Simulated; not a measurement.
A point defect in ZrO2

These are results of DFT PBE, scalar-relativistic, plane waves, PAW, not measurements. Run with 420 eV cutoff, 2×2×2 k-mesh, shifted by half a step, Gaussian smearing of 0.01 eV, collinear spin.

Host crystal, relaxed:

```yaml
crystal:
  lattice:
    - [3.62100, 0.00000, 0.00000]
    - [0.00000, 3.62100, 0.00000]
    - [0.00000, 0.00000, 5.28244]
  atoms:
    - { symbol: Zr, position: [0.00000, 0.00000, 0.00000] }
    - { symbol: Zr, position: [0.50000, 0.50000, 0.50000] }
    - { symbol: O, position: [0.00000, 0.50000, 0.30719] }
    - { symbol: O, position: [0.00000, 0.50000, 0.80719] }
    - { symbol: O, position: [0.50000, 0.00000, 0.69281] }
    - { symbol: O, position: [0.50000, 0.00000, 0.19281] }
```

Supercell of 48 atoms, rows in host cell vectors: 0 -2 1; -2 0 -1; 2 0 -1. Atoms relax at the host's cell, keeping the symmetry that the supercell leaves at the site. The cell is small, so energies carry finite-size errors of tenths of an eV. The host's Kohn–Sham gap is 4.03 eV. Atoms are taken from and returned to the elements' standard states.

The defect is a foreign atom on a Zr site at (0.000, 0.000, 0.000) of the host cell.

```json
{"charge": "0", "E_f at the valence band top (eV)": "10.22", "moment (μB)": "2.00", "largest move (Å)": "0.36", "atoms near the site": "4 O at 1.82 Å, 4 O at 2.76 Å"}
```

Problem. Which element is it? Judge by the nearest distance in charge 0 and covalent radii.
A. C
B. N
C. W
D. Mn
E. Ni

Solution. E. The nearest neighbour is O at 1.82 Å, and the summed covalent radii with O are 1.42 Å for C, 2.05 Å for Mn, 1.37 Å for N, 1.90 Å for Ni, 2.28 Å for W, so Ni fits best. Bonds can miss such sums by a tenth of an ångström or more.

Timing: 5 of the runs behind this took 7.9 s to 11 min of wall time each (median 17 s), on 1 to 4 threads of AMD EPYC 7R43 (Zen 3) or Arm Neoverse V1 (where recorded). Among them: PBE single point, 7.9 s on 4 threads; PBE relaxation, 11 min on 4 threads. Launch command of the longest: `dft run input.yaml --threads 4 --pin off --max-ram 6144MiB --backend cpu --events-out ev --progress --plain --runs-dir out`. Each time covers all that its run computed. Some machines were shared, so the times are rough. The program was a development build.
